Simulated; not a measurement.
**Structure search for Sn₄As₃**

Computed with DFT PBE, scalar-relativistic, plane waves, PAW. Settings: cutoff 420 eV, Γ-centred meshes spaced at most about 0.3 Å⁻¹, and about 0.25 Å⁻¹ or finer for metals (2π included), Gaussian smearing. No spin polarisation.

The zero of energy is the elements' standard structures at the same level; no fitted shifts are applied. The references include grey tin.

Temperature and zero-point effects are left out. Only the structures computed here compete, so a lower one can exist. In R-3m, I4/m, P-62m, F-43m an odd number of electrons in the primitive cell allows no gap without spin; a larger cell or a magnetic state could open one. The reference form of As is held partly by dispersion forces, which this level lacks.

Invented guesses and database cells were relaxed alike, and ends that match in structure were merged. ΔE counts from the first row. Coordination counts As atoms around Sn (those within 1.25 times the shortest such distance or 1.15 times the sum of covalent radii; a plus sign parts nearer from farther groups; the shortest distance is added where it is long for a bond; a slash parts the counts of unlike sites). The ends were matched against large subsets of the Crystallography Open Database and the Materials Project, so a missing match doesn't prove that a structure is unreported.

```csv
#,reached from,type and space group,atoms,Å³/atom,coordination,ΔE (meV/atom),gap on mesh (eV),in databases
1,a cell as deposited in COD,R-3m (No. 166),7,26.1,Sn 3/6,0,0.00,COD
2,random cell,I4/m (No. 87),7,30.2,Sn 3,279,0.00,no match
3,random cell,P-62m (No. 189),7,25.1,Sn 3+3/6 from 3.4 Å/12 from 4.0 Å,301,0.00,no match
4,random cell,F-43m (No. 216),7,36.8,Sn 1,1156,0.00,no match
```

The lowest: Space group R-3m (No. 166), trigonal, a = 4.147 Å, c = 36.852 Å. Sn on its first site has 3 As at 2.79 Å and 3 Sn at 3.34 Å; Sn on its second site has 3 As at 2.89 Å and 3 As at 3.07 Å; As on a site of symmetry -3m is surrounded by 6 Sn at 2.89 Å; around As on a site of symmetry 3m lie 3 Sn at 2.79 Å and 3 Sn at 3.07 Å. Its energy over the elements is −0.07 eV/atom. It is a structure that the Crystallography Open Database (COD) lists.

```cif
data_structure
_symmetry_space_group_name_H-M 'R-3m:H'
_symmetry_Int_Tables_number 166
_cell_length_a 4.1465
_cell_length_b 4.1465
_cell_length_c 36.8518
_cell_angle_alpha 90.000
_cell_angle_beta 90.000
_cell_angle_gamma 120.000
_cell_volume 548.73
loop_
_atom_site_label
_atom_site_type_symbol
_atom_site_symmetry_multiplicity
_atom_site_Wyckoff_symbol
_atom_site_fract_x
_atom_site_fract_y
_atom_site_fract_z
_atom_site_occupancy
Sn1 Sn 6 c 0.66667 0.33333 0.19828 1
Sn2 Sn 6 c 0.66667 0.33333 0.04415 1
As1 As 3 a 0.00000 0.00000 0.00000 1
As2 As 6 c 0.33333 0.66667 0.23705 1
```

The second: Space group I4/m (No. 87), tetragonal, a = 7.004 Å, c = 8.631 Å. Sn is surrounded by 3 As at 2.90–2.92 Å, 1 Sn at 3.08 Å and 2 Sn at 3.40 Å; As on a site of symmetry 4 is surrounded by 1 As at 2.69 Å, 4 Sn at 2.90 Å and 1 As at 3.24 Å; As on a site of symmetry 4/m has 2 As at 2.69 Å and 4 Sn at 2.92 Å. Counting As atoms around Sn, the first has Sn 3/6 and the second has Sn 3. Cells relaxed within their symmetry can be saddle points. Some types were kept out of the candidates beforehand, so the set may lack a known form.
